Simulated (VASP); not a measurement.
# Can a plain input be trusted? Band structure, 6 materials

Plain means here: the program's defaults. The error is the difference from a run with the tightest settings of the same material.

| Material | Functional | Tolerance | Band energies at the path's corners: error (eV) | Worst error over its tolerance |
|---|---|---|---|---|
| Pt (Fm-3m) | PBEsol | band energies at the path's corners within 0.1 eV | 0.11 | 1.1 |
| Cs (Im-3m) | PBE | band energies at the path's corners within 0.02 eV | 0.105 | 5.3 |
| Pb (P6_3/mmc) | PBEsol | band energies at the path's corners within 0.02 eV | 0.311 | 16 |
| Sn (Im-3m) | PBEsol | band energies at the path's corners within 0.02 eV | 0.031 | 1.5 |
| Ni (Fm-3m) | revPBE | band energies at the path's corners within 0.1 eV | 0.13 | 1.3 |
| Zr (P6_3/mmc) | PBEsol | band energies at the path's corners within 0.02 eV | 0.174 | 8.7 |

6 of the 6 plain inputs miss the tolerance; the largest miss is Pb (P6_3/mmc), at 16 times it.

## A tuned input: Pb (P6_3/mmc), band structure

PBEsol, spin-orbit coupling; PAW potentials Pb_d (PBE set).

INCAR:
```
GGA = PS
LSORBIT = T
MAGMOM = 0 0 0 0 0 0
LORBIT = 11
ISMEAR = 1
SIGMA = 0.15
LWAVE = F
LCHARG = F
NBANDS = 38
PREC = SingleN
LASPH = T
LREAL = F
ALGO = Normal
EDIFF = 0.001
NELM = 200
GGA_COMPAT = F
ENCUT = 240
KPAR = 4
```

KPOINTS:
```
Automatic mesh
0
Gamma
  10 10 6
  0 0 0
```

KPOINTS_OPT:
```
path GMKGALHA,LM,KH
12
line-mode
reciprocal
 0.0000000000  0.0000000000  0.0000000000  G
 0.5000000000  0.0000000000  0.0000000000  M

 0.5000000000  0.0000000000  0.0000000000  M
 0.3333333333  0.3333333333  0.0000000000  K

 0.3333333333  0.3333333333  0.0000000000  K
 0.0000000000  0.0000000000  0.0000000000  G

 0.0000000000  0.0000000000  0.0000000000  G
 0.0000000000  0.0000000000  0.5000000000  A

 0.0000000000  0.0000000000  0.5000000000  A
 0.5000000000  0.0000000000  0.5000000000  L

 0.5000000000  0.0000000000  0.5000000000  L
 0.3333333333  0.3333333333  0.5000000000  H

 0.3333333333  0.3333333333  0.5000000000  H
 0.0000000000  0.0000000000  0.5000000000  A

 0.5000000000  0.0000000000  0.5000000000  L
 0.5000000000  0.0000000000  0.0000000000  M

 0.3333333333  0.3333333333  0.0000000000  K
 0.3333333333  0.3333333333  0.5000000000  H
```

POSCAR:
```
Pb
1.0
    3.4800000000      0.0000000000      0.0000000000
   -1.7400000000      3.0137684052      0.0000000000
    0.0000000000      0.0000000000      5.5900000000
Pb
2
Direct
    0.6666666667      0.3333333333      0.7500000000
    0.3333333333      0.6666666667      0.2500000000
```

Commands:
```
cat potpaw_PBE.64/Pb_d/POTCAR > POTCAR
mpirun -np 4 vasp_ncl > vasp.out
```

Wall-clock times: PBE relaxation, 5 min on one MPI rank; revPBE relaxation, 6.2 min on one MPI rank; PBEsol relaxation (2 runs), 3.7 to 21 min each on one MPI rank; PBEsol relaxation with spin-orbit coupling (2 runs), 13 to 35 min each on 1 to 4 MPI ranks. They ran on Intel Xeon 6975P-C (Granite Rapids) or Intel Xeon Platinum 8259CL (Skylake/Cascade Lake). Each time covers all that its run computed. The hosts were shared with other jobs.
